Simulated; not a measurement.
# Relaxing NbCr2

Theory: DFT PBE, scalar-relativistic, plane waves, PAW.

The start is a database structure of NbCr2, space group Fd-3m (No. 227).

The final relaxation ran on this input, with the default PAW datasets:

```yaml
crystal:
  lattice:
    - [0.0, 3.487, 3.487]
    - [3.487, 0.0, 3.487]
    - [3.487, 3.487, 0.0]
  atoms:
    - { symbol: Nb, position: [0.5, 0.5, 0.5] }
    - { symbol: Nb, position: [0.75, 0.75, 0.75] }
    - { symbol: Cr, position: [0.125, 0.125, 0.125] }
    - { symbol: Cr, position: [0.625, 0.125, 0.125] }
    - { symbol: Cr, position: [0.125, 0.125, 0.625] }
    - { symbol: Cr, position: [0.125, 0.625, 0.125] }
basis:
  ecutwfc: 420
kpoints:
  mp_grid: { grid: [10, 10, 10] }
hamiltonian:
  xc: pbe
scf:
  occupations: { method: gaussian, width: 0.1 }
output:
  forces: true
  stress: true
  eigenvalues: true
relax:
  adjacent_minimum: "off"
  f_tol: 0.01
  max_steps: 80
  cell: { stress_tol: 0.05 }
```

Launched as:

```bash
dft run input.yaml --threads 1 --pin off --max-ram 2560MiB --backend cpu --events-out ev --progress --plain --runs-dir out
```

It took 60 s on 1 thread of Intel(R) Xeon(R) Platinum 8259CL CPU @ 2.50GHz (Skylake/Cascade Lake) (shared host), peak memory 0.54 GiB.

The program printed at the end:

```
SCF converged after 6 iterations
Free energy (F): -22615.784402 eV
Harris-Foulkes:  -22615.784402 eV  (|F-HF|=0.00e0)
Internal energy: -22615.746114 eV  (E = F + TS)
E sigma→0 (E₀):  -22615.765258 eV
Entropy (-TS):   -0.038288 eV (-6.381 meV/atom)
Fermi energy:    18.418084 eV
--- Per-component energies (eV) ---
  E_band       = -758.430845
  E_kinetic    = 2159.023926
  E_local      = -6720.455354  (includes V_loc(G=0)·N_el)
  E_nonlocal   = 550.179188
  E_hartree    = 2782.077066
  E_xc         = -911.473538
  E_vxc        = -1140.817133  (∫ρ·V_xc dr)
  E_paw        = -10924.690607  (= ΣΔE_a)
  E_vpaw       = -1170.517239  (= ΣTr[D̂ρ^β])
  E_aug_tail   = 0.001584  (compensation charges beyond the density's cutoff)
  E_ewald      = -9550.408380
  E_smearing   = -0.038288  (= −TS)
  E_closure    =  0.000000  (closes the sum)
  Σ components = -22615.784402   (vs F -22615.784402, Δ=0.00e0)
--- Forces (eV/Å), atoms counted from 1 ---
  atom   1  Nb     0.00000000     0.00000000     0.00000000
  atom   2  Nb     0.00000000     0.00000000     0.00000000
  atom   3  Cr     0.00000000     0.00000000     0.00000000
  atom   4  Cr     0.00000000     0.00000000     0.00000000
  atom   5  Cr     0.00000000     0.00000000     0.00000000
  atom   6  Cr     0.00000000     0.00000000     0.00000000
  max |Σ_I F_I| component: 7.08e-18 eV/Å
--- Stress (GPa, compression-positive) ---
       -0.025307       0.000000       0.000000
        0.000000      -0.025307       0.000000
        0.000000       0.000000      -0.025307
  P = ⅓ Tr σ = -0.0253 GPa (-0.253 kbar)
--- Relaxed structure (3 steps of the walk, 3 accepted, 1 SCFs on fresh bases) ---
  F+E_penalty+E_count = -22615.78440231 eV   max|allowed force component| = 2.814e-17 eV/Å   (the final SCF, on the basis selected at the relaxed cell)
  cell:  # Å, volume = 83.7775 Å³
    - [0.000000, 3.472955, 3.472955]
    - [3.472955, 0.000000, 3.472955]
    - [3.472955, 3.472955, 0.000000]
  atoms:
    - { symbol: Nb, position: [0.5, 0.5, 0.5] }
    - { symbol: Nb, position: [0.75, 0.75, 0.75] }
    - { symbol: Cr, position: [0.125, 0.125, 0.125] }
    - { symbol: Cr, position: [0.625000, 0.125, 0.125000] }
    - { symbol: Cr, position: [0.125, 0.125, 0.625000] }
    - { symbol: Cr, position: [0.125, 0.625000, 0.125000] }
```

Total energies depend on the potentials used, so only differences within one code and one set of settings carry meaning.

The result has space group Fd-3m (No. 227). Nb is coordinated by 12 Cr at 2.88 Å and 4 Nb at 3.01 Å; around Cr lie 6 Cr at 2.46 Å and 6 Nb at 2.88 Å.

Against the elements it lies at -0.03 eV/atom. The zero of energy is the elements' standard structures at the same level; no fitted shifts are applied.

The k mesh leaves about 4 meV/atom of noise in metals.

Symmetry constrained the relaxation, so the result can be a saddle point.